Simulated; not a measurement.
## Li₂MnO₂: a fit and a missing row

Li₂MnO₂, P-3m1, a = 3.165 Å, c = 5.230 Å. The structure is a COD entry; whether it is the stable form wasn't checked. The program: PBEsol, PAW, 420 eV, Γ-centred 12×12×6 mesh on 5 atoms, Gaussian smearing 0.02 eV; collinear spin, largest moment 4.1 μB. Shape and atoms are relaxed at each volume; pressure is positive in compression.

```
V (Å³/atom) P (GPa)
      8.531     8.03
      8.803     3.70
      9.075     0.00
      9.347    -3.11
      9.620        ?
```

**Question.** Take V0 = 9.075 Å³/atom, fit the third-order Birch–Murnaghan form to the other rows, and predict the missing pressure.

**Answer.** With the Eulerian strain f = ½[(V0/V)^(2/3) − 1] and y = P/[3f(1 + 2f)^(5/2)], the form is the line y = B0 + 1.5 B0 (B0′ − 4) f. Rows (f, y): 0.02104, 114.8; 0.01025, 114.4; -0.00975, 111.7. Means f = 0.007180, y = 113.63; Σ(Δf)² = 0.0004881, ΣΔfΔy = 0.05125; the slope is their ratio. y = 112.9 + 105.0 f GPa, so B0 = 112.9 GPa and B0′ = 4 + 2 × (105.0)/(3 × 112.9) = 4.62. At V = 9.620, f = -0.01907, y = 110.90 and P = -5.76 GPa. The run gave -5.71 GPa, so the fit is 0.05 GPa too low, a small miss on the scale of the series. The form still works here, 33 % of the fitted range beyond its end.

The cell holds one magnetic atom, so it can only be ferromagnetic; an antiferromagnetic order may lie lower.

Cost: 5 runs of about 8.9 core-minutes in all, on AMD EPYC 7571 (shared hosts).